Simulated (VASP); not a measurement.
Runs of VASP 6.6.1 on RuN. Symmetry: F-43m, No. 216, cubic system. Conventional cell: a = 4.564 Å, b = 4.564 Å, c = 4.564 Å, α = 90.00°, β = 90.00°, γ = 90.00°. Ru (site symmetry -43m) has 4 N at 1.98 Å as nearest neighbours. Around N (site symmetry -43m) lie 4 Ru at 1.98 Å. The cell comes from a database or a generator and needn't be the stable form of this composition.

```tsv
task	level	potentials or basis	U	cell	cutoff (eV)	smearing	LDAUTYPE	hund's J	other keys	gap on the mesh (eV)	pressure (GPa)
relaxation of the atoms	LDA	VASP PAW LDA potentials, release 54 (Ru_pv, N)	-	atoms relaxed from: atoms moved at random, drawn with an rms of 0.05 Å	520	gaussian 0.05 eV	-	-	-	none	-15.8
electron localisation function	PBEsol+D3(BJ)	VASP PAW PBE potentials, release 64 (Ru_pv, N)	-	as given	520	tetrahedron	-	-	NELMIN = 4; ISMEAR = -5; SIGMA = 0.3	none	(a)
density of states	r2SCAN+U	VASP PAW PBE potentials, release 64 (Ru_pv, N)	Ru d U = 1 eV, J = 1.0 eV	as given	520	tetrahedron	2	1	-	none	-6.0
electrostatic potential	BLYP+D4	VASP PAW PBE potentials, release 64 (Ru_pv, N)	-	as given	520	fermi-dirac 0.1 eV	-	-	LREAL = Auto; ALGO = Fast	none	-1.2
single point	PBEsol	VASP PAW PBE potentials, release 64 (Ru_sv_GW, N_GW)	-	as given	550	gaussian 0.05 eV	-	-	-	none	-12.4
```

Alike in all rows: no spin polarisation; k mesh 10 × 10 × 10.

**Question.** Fill in the values left out.

**Answer.** (a) -15.1.

Caveats: the PAW data sets were made with another functional, which shifts forces and pressure a little (some runs); pairwise dispersion overbinds metals, which lowers pressure and volume (some runs); tetrahedron occupations give inexact forces and stress in metals (some runs); so large a pressure means that the cell lies far from this level's equilibrium, or that cutoff or potentials fall short (some runs); the potentials were made for another functional, which shifts forces and pressure (some runs); U without spin polarisation on a metal has little footing (some runs).

A k mesh can miss the band edges, and the runs leave out spin-orbit coupling on Ru.

A gap of «none» marks a metal or a gap under the smearing width.

The runs don't all hold the same shells in valence.

Run times: 5 timed runs behind this (inputs of 2 atoms) took 9.4 s to 2.1 min of wall time each (median 21 s), on one MPI rank of Intel Xeon Platinum 8488C (Sapphire Rapids). Of these: PBEsol single point, 21 s; LDA relaxation, 2.1 min. The times give a sense of scale, and aren't a controlled comparison. The hosts were shared with other jobs, which can slow a run.
